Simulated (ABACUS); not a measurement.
MnSe:

```
CELL_PARAMETERS angstrom
0.00000 2.91000 2.91000
2.91000 0.00000 2.91000
2.91000 2.91000 0.00000
ATOMIC_POSITIONS crystal
Se 0.75000 0.75000 0.75000
Mn 0.00000 0.00000 0.00000
```

```yaml
Program: ABACUS 3.10.1
Task: single point
Functional: PBE
Potentials_or_basis: PseudoDojo NC SR 0.4.1 PBE standard
Cutoff: 1361 eV
Density_cutoff: 5442 eV
Basis: DZP LCAO (the cutoffs set its grid)
k_mesh: 8 × 8 × 8
Occupations: fermi-dirac, width 0.05 eV
Spin: collinear spin, ferromagnetic start
Starting_moments: "[0.0, 4.0] μB"
```

On this cell: pressure 4.0 GPa; largest force zero by symmetry; net moment 4.94 μB per cell; site moments Se +0.15; Mn +4.79 μB; band gap on the k mesh none (metal or under the smearing width).

The same run follows on a disturbed copy (atoms moved at random, drawn with an rms of 0.05 Å):

```
Se Mn
1.0
     0.00000    2.91000    2.91000
     2.91000    0.00000    2.91000
     2.91000    2.91000    0.00000
Se Mn
1 1
Direct
  0.74046 0.76411 0.75328
  0.98277 0.00222 0.01638
```

Q: What changes?

A: The energy (extrapolated to zero smearing) moves by +5.2 meV/atom; pressure 4.0 GPa; largest force 0.356 eV/Å; net moment 4.94 μB per cell; site moments Se +0.15; Mn +4.79 μB; band gap on the k mesh none (metal or under the smearing width).

Forces on the atoms (eV/Å):
```
Se   0.041  0.099 -0.340
Mn  -0.041 -0.099  0.340
```

Stress tensor (GPa, compression positive):
```
 4.09  1.58 -0.45
 1.58  4.08 -0.15
-0.45 -0.15  3.96
```

Caveats: the atomic orbitals were generated for these runs and aren't a published set; the basis of atomic orbitals isn't converged, which shifts pressures, moduli and gaps; a cell with one magnetic atom can't hold antiferromagnetic order, which such compounds often take; semilocal functionals often make such compounds metallic where correlation or magnetic order opens a gap, which also shifts bond lengths.

Run times: of two timed runs behind this (PBE single point; inputs of 2 atoms), the shorter took 13 s of wall time and the longer 27 s, on 4 MPI ranks of Intel Xeon at 2.6 GHz (Ice Lake). Launch command: `OMP_NUM_THREADS=1 mpirun -np 4 abacus > log`. The hosts were shared, so the times are rough.
